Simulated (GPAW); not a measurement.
# NiO2 (P-3m1) in GPAW: dielectric tensor with PBE

Aim: the dielectric tensor of NiO2 with PBE.

Everything below comes from runs of GPAW 26.7.0. Logs are shortened: lines on timing, memory, paths and dates and some standing lists are left out, and cuts for length are marked. The log counts tension as positive stress, the text compression.

### Step 1. Starting point

It takes space group P-3m1 (No. 164, trigonal). Conventional cell: a = 2.799 Å, b = 2.799 Å, c = 4.618 Å, α = 90.00°, β = 90.00°, γ = 120.00°. Ni (site symmetry -3m) is surrounded by 6 O at 1.88 Å. Around O (site symmetry 3m) lie 3 Ni at 1.88 Å.

The cell comes from a database or a generator and needn't be the stable form of this composition.

### Step 2. Dielectric tensor, PBE, collinear spin, ferromagnetic start

File run.py:

```python
import numpy as np
from ase import Atoms
from ase.dft.bandgap import bandgap
from ase.io import write
from gpaw import GPAW, PW
from gpaw.response.df import DielectricFunction

atoms = Atoms(['Ni', 'O', 'O'],
              cell=[[2.798781865, 0.0, 0.0],
                    [-1.3993909325, 2.4238161948, 0.0],
                    [0.0, 0.0, 4.618273]],
              scaled_positions=[[0.0, 0.0, 0.5],
                                [0.3333333333, 0.6666666667, 0.293961],
                                [0.6666666667, 0.3333333333, 0.706039]],
              pbc=True)
atoms.set_initial_magnetic_moments([2.0, 0.0, 0.0])

calc = GPAW(mode=PW(600),
            xc='PBE',
            kpts={'size': (9, 9, 5), 'gamma': True},
            occupations={'name': 'fermi-dirac', 'width': 0.001},
            nbands=26,
            convergence={'density': 0.0001},
            maxiter=150,
            txt='gpaw.txt')
atoms.calc = calc
energy = atoms.get_potential_energy()
calc.write('gs.gpw')
write('result.traj', atoms)
print(f'Energy: {energy:.6f} eV')
print('Moments:', calc.get_magnetic_moments().round(3))
print('Fermi level:', round(calc.get_fermi_level(), 4), 'eV')
print(f'Gap: {bandgap(calc)[0]:.4f} eV, direct: {bandgap(calc, direct=True)[0]:.4f} eV')

for size in [(12, 12, 7), (17, 17, 9)]:
    name = 'x'.join(str(n) for n in size)
    dense = calc.fixed_density(kpts={'size': size, 'gamma': True},
                               nbands=50, convergence={'bands': 44, 'eigenstates': 1e-7},
                               update_fermi_level=True, txt=f'dense-{name}.txt')
    dense.write(f'{name}.gpw', mode='all')
    df = DielectricFunction(f'{name}.gpw', frequencies=np.array([0.0]), hilbert=False, eta=0.001,
                            ecut=80, nbands=44, intraband=False, txt=f'df-{name}.txt')
    for xc in ['RPA']:
        for direction in ['x', 'y', 'z', [0, 1, 1], [1, 0, 1], [1, 1, 0]]:
            e0, e = df.get_macroscopic_dielectric_constant(xc=xc, direction=direction)
            print(f'{name} {xc} {direction}: {e0:.4f} without, {e:.4f} with local fields')
```

Potentials or basis: GPAW PAW data sets (gpaw-data 1.2.1), pw.

Launch:

```bash
OMP_NUM_THREADS=1 python run.py
```

gpaw.txt:

```text
__  _  _
 | _ |_)|_||  |
 |__||  | ||/\| - 26.7.0

Input parameters:
  mode=PW(ecut=600.0),
  convergence={'density': 0.0001},
  kpts=MonkhorstPack(size=(9, 9, 5), gamma=True),
  maxiter=150,
  nbands=26,
  occupations=Occupations(name='fermi-dirac', width=0.001),
  xc=XC(name='PBE')

Diagonalizing LCAO Hamiltonian
Converting LCAO to pw mode

           O
       Ni
        O

Atoms  # Å, Bohr magnetons
|   | symbol |         x |        y |        z |    initial magnetic moments |
|---|--------|-----------|----------|----------|-----------------------------|
| 0 |     Ni |  0.000000 | 0.000000 | 2.309137 | ( 0.0000,  0.0000,  2.0000) |
| 1 |      O | -0.000000 | 1.615877 | 1.357592 | ( 0.0000,  0.0000,  0.0000) |
| 2 |      O |  1.399391 | 0.807939 | 3.260681 | ( 0.0000,  0.0000,  0.0000) |

Unit cell  # Å
| periodic |         x |        y |        z |  lengths |     angles |
|----------|-----------|----------|----------|----------|------------|
|      yes |  2.798782 | 0.000000 | 0.000000 | 2.798782 |  90.000000 |
|      yes | -1.399391 | 2.423816 | 0.000000 | 2.798782 |  90.000000 |
|      yes |  0.000000 | 0.000000 | 4.618273 | 4.618273 | 120.000000 |

Number of symmetries: 12
Symmetry operations  # r_c * U_cc + t_c -> r_c
|    | kind |            matrix            |
|----|------|------------------------------|
|  0 |  σ   |  1, 1, 0,  0,-1, 0,  0, 0, 1 |
|  1 |  S6  |  1, 1, 0, -1, 0, 0,  0, 0,-1 |
|  2 |  E   |  1, 0, 0,  0, 1, 0,  0, 0, 1 |
|  3 |  C2  |  1, 0, 0, -1,-1, 0,  0, 0,-1 |
|  4 |  C2  |  0, 1, 0,  1, 0, 0,  0, 0,-1 |
|  5 |  C3  |  0, 1, 0, -1,-1, 0,  0, 0, 1 |
|  6 |  S6  |  0,-1, 0,  1, 1, 0,  0, 0,-1 |
|  7 |  σ   |  0,-1, 0, -1, 0, 0,  0, 0, 1 |
|  8 |  σ   | -1, 0, 0,  1, 1, 0,  0, 0, 1 |
|  9 |  i   | -1, 0, 0,  0,-1, 0,  0, 0,-1 |
| 10 |  C3  | -1,-1, 0,  1, 0, 0,  0, 0, 1 |
| 11 |  C2  | -1,-1, 0,  0, 1, 0,  0, 0,-1 |

BZ-sampling:
  Number of BZ points: 405
  Number of IBZ points: 50

  Monkhorst-Pack size: [9, 9, 5]
  Monkhorst-Pack shift: [0, 0, 0]

K-points  # in reciprocal-cell coordinates
|     |                                coordinates |     weight |
|-----|--------------------------------------------|------------|
|   0 | (  0.00000000,   0.00000000,   0.00000000) | 0.00246914 |
|   1 | (  0.00000000,   0.00000000,   0.20000000) | 0.00493827 |
|   2 | (  0.00000000,   0.00000000,   0.40000000) | 0.00493827 |
|   3 | (  0.11111111,   0.00000000,  -0.40000000) | 0.01481481 |
|   4 | (  0.11111111,   0.00000000,  -0.20000000) | 0.01481481 |
|   5 | (  0.11111111,   0.00000000,   0.00000000) | 0.01481481 |
|   6 | (  0.11111111,   0.00000000,   0.20000000) | 0.01481481 |
|   7 | (  0.11111111,   0.00000000,   0.40000000) | 0.01481481 |
|   8 | (  0.22222222,  -0.11111111,   0.00000000) | 0.01481481 |
|   9 | (  0.22222222,  -0.11111111,   0.20000000) | 0.02962963 |
| ... |                                            |            |
|  49 | (  0.44444444,   0.44444444,   0.40000000) | 0.02962963 |

Plane wave coefficients: 1075
Cutoff: 600.0 eV

Spin-components: 2 (collinear spins)
Bands:           26
Projectors:      16
Spin-degeneracy: 1
Datatype:        complex128

Parallelization:
  kpt:    1
  domain: 1
  band:   1

Density:
  Valence electrons: 28.0
  Components: 2
  Grid points: [16 16 27]
  Charge: 0.0  # |e|

Potential:
  Grid points: [16 16 27]

species:
  Ni:
    name:    Nickel
    Z:       28.0
    valence: 16
    core:    12
    charge:  0.0  # [|e|]
    compensation charges:
      type: gauss
      rc: 0.36  # [Å]
      lmax: 2
    cutoffs:
      filter: 2.14  # [Å]
      core: 1.98  # [Å]
    projectors
    | kind |    occ | energy [eV] | rcut [Å] |
    |------|--------|-------------|----------|
    |   4s |  2.000 |      -5.642 |    1.164 |
    |   3p |  6.000 |     -71.394 |    1.207 |
    |   4p |  0.000 |      -1.226 |    1.207 |
    |   3d |  8.000 |      -8.875 |    1.138 |
    |    s |        |      21.570 |    1.164 |
    |    d |        |      18.337 |    1.138 |

    Using partial waves for Ni as LCAO basis

  O:
    name:    Oxygen
    Z:       8.0
    valence: 6
    core:    2
    charge:  0.0  # [|e|]
    compensation charges:
      type: gauss
      rc: 0.21  # [Å]
      lmax: 2
    cutoffs:
      filter: 1.17  # [Å]
      core: 0.83  # [Å]
    projectors
    | kind |    occ | energy [eV] | rcut [Å] |
    |------|--------|-------------|----------|
    |   2s |  2.000 |     -23.961 |    0.688 |
    |   2p |  4.000 |      -9.029 |    0.598 |
    |    s |        |       3.251 |    0.688 |
    |    p |        |      18.182 |    0.598 |
    |    d |        |       0.000 |    0.619 |

    Using partial waves for O as LCAO basis

Reference energy: -45449.703050  # eV

eigensolver:
  PPCG
  Converge bands: occupied
  niter=2

density mixing:
  MSR1-Mixer
  Pratt-step length: 0.05
  Maximum mixing coefficient: 0.75
  Old densities: 10
  SVD Regularization: 0.005
  Good broyden scale: 1.0
  Trust region scale: 1.0
  Backstep threshold: 4.0
  History deletion threshold: 6.0
  Fourier metric: weight=20.0, sigma=0.015

occupation numbers:
  Fermi-Dirac:
    width: 0.0010  # eV

poisson solver:
  ecut: 4800.0  # eV

xc functional:
  name: PBE with 2 nearest neighbor stencil

convergence criteria:
- Maximum integral of absolute [dens]ity change: 0.0001 electrons / valence electron
- Maximum [total energy] change in last 3 cyles: 0.0005 eV / valence electron
- Maximum integral of absolute [eigenst]ate change: 4e-08 eV^2 / valence electron
maximum number of iterations: 150

SCF iterations
|iter     | |      energy | eigst |  dens |  magmom |
|---------|-|-------------|-------|-------|---------|
|iter:   1| |  -20.075582 | +0.11 |       |  +2.0005|
|iter:   2| |  -19.338556 | -2.09 | -0.81 |  +1.9123|
|iter:   3| |  -19.165551 | -1.94 | -0.88 |  +1.1291|
|iter:   4| |  -19.398295 | -2.51 | -1.19 |  +0.1900|
|iter:   5| |  -19.432193 | -3.65 | -1.75 |  -0.0528|
|iter:   6| |  -19.438458 | -4.42 | -2.10 |  -0.0369|
|iter:   7| |  -19.440407c| -4.57 | -2.36 |  -0.0243|
|iter:   8| |  -19.440617c| -5.26 | -2.77 |  -0.0002|
|iter:   9| |  -19.440638c| -6.16 | -3.35 |  +0.0012|
|iter:  10| |  -19.440640c| -7.23 | -3.79 |  +0.0004|
|iter:  11| |  -19.440640c| -8.26c| -4.39c|  +0.0000|

Converged in 11 steps
Energy contributions relative to reference atoms: (reference = -45449.703050)

Energy contributions:
  Kinetic:          18.197142
  Coulomb:         -18.220498
  Zero:              0.315492
  External:          0.000000
  Xc:              -19.732776
  Entropy:          -0.000000
  Spinorbit:         0.000000
  ----------------------------
  Free energy:     -19.440640
  Extrapolated:    -19.440640

dipole moment: (-2.943155, -5.097694, 0.000002)  # |e|*Ang

Total magnetic moment: (0.000000, 0.000000, 0.000048)

Local magnetic moments
|        x |        y |         z |
|----------|----------|-----------|
| 0.000000 | 0.000000 | -0.000020 |  # Ni   0
| 0.000000 | 0.000000 |  0.000014 |  # O    1
| 0.000000 | 0.000000 |  0.000014 |  # O    2

Fermi level: 3.418
Eigenvalues  # (at kpt = [0.000, 0.000, 0.000])
| band index |      eig [eV] | occ [0-1] |      eig [eV] | occ [0-1] |
|------------|---------------|-----------|---------------|-----------|
|          0 |       -61.482 |     1.000 |       -61.482 |     1.000 |
|        ... |               |           |               |           |
|          6 |        -2.257 |     1.000 |        -2.257 |     1.000 |
|          7 |        -2.257 |     1.000 |        -2.257 |     1.000 |
|          8 |         1.050 |     1.000 |         1.050 |     1.000 |
|          9 |         1.052 |     1.000 |         1.052 |     1.000 |
|         10 |         2.096 |     1.000 |         2.096 |     1.000 |
|         11 |         2.096 |     1.000 |         2.096 |     1.000 |
[... 8 lines left out ...]
|         20 |        22.835 |     0.000 |        22.835 |     0.000 |
|         21 |        27.111 |     0.000 |        27.111 |     0.000 |
|        ... |               |           |               |           |
|         25 |        31.744 |     0.000 |        31.764 |     0.000 |

Gap: 1.139 eV
Transition (v -> c):
  (s=0, k=7, n=13, [0.11, 0.00, 0.40]) -> (s=1, k=25, n=14, [0.33, 0.00, 0.40])
Direct/indirect transitions are different
Direct gap: 1.283 eV
Transition at: (s=0->1, k=15, n=13, [0.22, 0.00, 0.40])
# Writing to gs.gpw (mode='')
```

Run time: 29 min. Hardware: 1 thread of Intel Xeon at 2.50GHz (Skylake/Cascade Lake), shared host; peak memory 1.1 GiB.

What came out:

```
Free energy                             : -19.4406 eV
Band gap on the k mesh                  : 1.14 eV, indirect (least direct gap 1.28 eV)
Net moment                              : 0.00 μB per cell
Electronic dielectric tensor (diagonal) : 12.65, 12.65, 3.83
```

Electronic dielectric tensor:
```
12.65  0.00  0.00
 0.00 12.65  0.00
 0.00  0.00  3.83
```

Caveat: the starting moments collapsed, and a magnetic state may lie lower; the long-wavelength limit can be off by several per cent where d states take part; an odd mesh through Γ misses points on the zone boundary, where band edges often lie.
